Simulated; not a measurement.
Magnetic states of CoTeMoO₆

```
CELL_PARAMETERS angstrom
5.06210 0.00000 0.00000
0.00000 5.24270 0.00000
0.00000 0.00000 8.84640
ATOMIC_POSITIONS crystal
Co 0.50000 0.50000 0.47495
Co 0.00000 0.00000 0.52505
Te 0.00000 0.50000 0.74597
Te 0.50000 0.00000 0.25403
Mo 0.00000 0.50000 0.19311
Mo 0.50000 0.00000 0.80689
O 0.65410 0.79120 0.92420
O 0.34590 0.20880 0.92420
O 0.84590 0.29120 0.07580
O 0.15410 0.70880 0.07580
O 0.73990 0.68430 0.29350
O 0.26010 0.31570 0.29350
O 0.76010 0.18430 0.70650
O 0.23990 0.81570 0.70650
O 0.77950 0.67610 0.60850
O 0.22050 0.32390 0.60850
O 0.72050 0.17610 0.39150
O 0.27950 0.82390 0.39150
```

All energies were calculated with an electronic-structure code (r2SCAN with U_eff = 3.0 eV on Co d (all-electron-ortho-atomic projectors); 500 eV; 4×4×3 Γ-centred mesh; fermi-dirac occupations of width 0.050 eV). The atoms are fixed and numbered as listed; spin is collinear, without spin-orbit coupling.

Different starts of the self-consistent cycle ended in different solutions. Their moments in μB:

```tsv
state	Co1	Co2	other atoms together	size of the net moment a cell
A	2.62	-2.62	0.00	0.00
B	2.63	2.63	0.29	6.00
C	0.00	0.00	0.00	0.00
```

Site moments are taken in small spheres that don't touch (radius about 0.4 of the atom's shortest bond), so those of the magnetic atoms read low, and they needn't add up to the net moment. State C was run without spin polarisation.

Question: Which state has the lowest energy at zero smearing, and how far up are the others?

Answer: State A (antiparallel, compensated) is lowest; B (parallel moments) lies 1.1 meV above it, C (without moments) lies 340 meV above it, all counted an atom of the cell.

Question: Which states have a gap on the mesh, and what pressure does each exert on this cell?

Answer: A: gap 3.10 eV, 2.3 GPa; B: gap 3.07 eV, 2.3 GPa; C: no gap, -0.3 GPa (positive in compression). Moments take up room: without them the pressure is lower, so that state wants a smaller cell.

Question: Compare the parallel order B with the antiparallel order A.

Answer: Between B and A the moments keep their size (2.63 against 2.62 μB in the mean), so the difference mostly measures the exchange between the flipped sites: the antiparallel order gains 10 meV for each Co atom. The nearest flipped pair stands 3.67 Å apart. Flipped pairs are linked through O; the widest Co–O–Co angle among the nearer links is 121°, at 3.67 Å between the metal atoms.

Question: How much does the cell gain by forming moments?

Answer: 340 meV an atom of the cell, or 3061 meV for each Co atom, against state C, which has none. A run without spin would miss this and give wrong energies and forces. That state isn't the paramagnet, which keeps its moments, so this is no ordering energy, and a U raises it further by its penalty on part-filled orbitals.

The cell is that of a Crystallography Open Database entry, unchanged.

Caveats: only orders that fit this cell and collinear spins were tried, so the true order may need a larger cell or canted moments; atoms and cell are not relaxed, and each state would relax in its own way; the U is a value in common use, not computed for this crystal; the k mesh is coarse, so differences of a few meV are uncertain where a state is a metal; one start a pattern, so a lower state of the same pattern may exist; the atoms stand off equilibrium, with forces up to 0.6 eV/Å.
